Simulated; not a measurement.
Runs of the program on I. The structure is orthorhombic, space group Cmce (No. 64). The conventional cell has a = 7.270 Å, b = 4.790 Å, c = 9.793 Å, α = 90.00°, β = 90.00°, γ = 90.00°. I (site symmetry m) has 1 I at 2.68 Å as nearest neighbours.

| task | level | cell | cutoff (eV) | basis error allowed | gap on the mesh (eV) | pressure (GPa) | largest force (eV/Å) |
| --- | --- | --- | --- | --- | --- | --- | --- |
| band structure | r2SCAN | as given | 253 | 0.002 eV/atom | 1.60 | 1.2 | (a) |
| single point | PBEsol | atoms moved at random, drawn with an rms of 0.05 Å | 276 | 0.001 eV/atom | 1.26 | -0.1 | 0.82 |
| band structure | LDA | as given | 253 | 0.002 eV/atom | 1.24 | -0.9 | 0.72 |
| single point | PBEsol | as given | 275 | 0.001 eV/atom | 1.29 | 0.1 | 0.76 |
| band structure | PBEsol | as given | 253 | 0.002 eV/atom | 1.29 | 0.1 | 0.76 |
| band structure | PBE | as given | 253 | 0.002 eV/atom | 1.34 | (b) | 0.85 |

Alike in all rows: potentials or basis all-electron LAPW, scalar-relativistic; no spin polarisation; k mesh 7 × 7 × 3; smearing fermi-dirac 0.05 eV.

**Question.** Estimate the missing entries.

**Answer.** (a) 0.63; (b) 1.8.

Caveats: spin-orbit coupling is left out, which moves the levels of the heavy elements; an odd mesh through Γ misses points on the zone boundary, where band edges often lie (some runs).

A k mesh can miss the band edges, and the runs leave out spin-orbit coupling on I.

Wall time of the runs with 4 atoms in the input: LDA band structure, 37 s; PBE band structure, 38 s; PBEsol band structure, 38 s; r2SCAN band structure, 41 s; PBEsol single point (2 runs), 29 s to 2.2 min each. They ran on 2 threads of AMD EPYC 7R13 (Zen 3) or Intel Xeon Platinum 8259CL (Skylake/Cascade Lake). Each time covers all that its run computed. The hosts were shared, so the times are rough. The program was a development build.
